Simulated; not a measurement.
# Notes on SbOF

```
O F Sb
1.0
     8.89049    0.00000    0.00000
     0.00000    4.10708    0.00000
     0.00000    0.00000    5.49381
O F Sb
4 4 4
Direct
  0.05420 0.75000 0.09030
  0.44580 0.25000 0.59030
  0.55420 0.75000 0.40970
  0.94580 0.25000 0.90970
  0.26620 0.25000 0.04730
  0.23380 0.75000 0.54730
  0.76620 0.25000 0.45270
  0.73380 0.75000 0.95270
  0.07071 0.25000 0.21242
  0.42929 0.75000 0.71242
  0.57071 0.25000 0.28758
  0.92929 0.75000 0.78758
```

Single point with PBE, no spin polarisation. Cutoff 420 eV, PAW datasets, 3×6×5 Γ-centred k mesh, gaussian filling (width 0.2433 eV).

Task: Metal or insulator? Give the gap.

Result: The gap is 3.30 eV, indirect (the least direct gap found is 3.56 eV).

Task: Give the Bader charges.

Result: Bader charges in e: Sb +1.99, O -1.24, F -0.75. In the mean Sb gives up most and O takes most.

Task: Is it stable against the elements?

Result: -1.76 eV an atom against the elements' usual phases (free molecules for gases, crystals otherwise, with no correction for O₂ or N₂), so it is bound against them; other compounds may still compete. Relaxing would lower it.

Task: What is the character of the valence top and the conduction bottom?

Result: Within 0.7 eV of the edges, the states project mainly on O p (41 %), Sb s (25 %) and Sb p (24 %) below the gap and on Sb p (71 %) above it.

Task: Which atom feels the largest force, and which way?

Result: The largest is on Sb10 (and as large on other atoms): 0.80 eV/Å, components (0.20, 0.00, 0.77). It makes 132° with the line to a nearest neighbour, F6 at 1.96 Å.

Task: Is the cell too large or too small?

Result: The pressure is 5.0 GPa (compression positive), so with the atoms held at these fractions the cell would first expand. The principal stresses 4.5, 4.9, 5.5 GPa differ, so its shape would change too.

Task: Describe some of the short contacts.

Result: F–Sb at 1.96 Å: least valence density 0.76 e/Å³ and ELF 0.23 there. O–Sb at 2.00 Å: least valence density 0.79 e/Å³ and ELF 0.31 there. Both are smooth PAW fields, read partly inside the augmentation spheres.

Origin: a database entry at a rescaled volume. Caveats: no spin-orbit coupling, which can shift this gap by tenths of an eV; wide smearing.

Run time: the run behind this (12 atoms in its input) took 1.9 min of wall time on one thread (processor not recorded). The program was a development build.
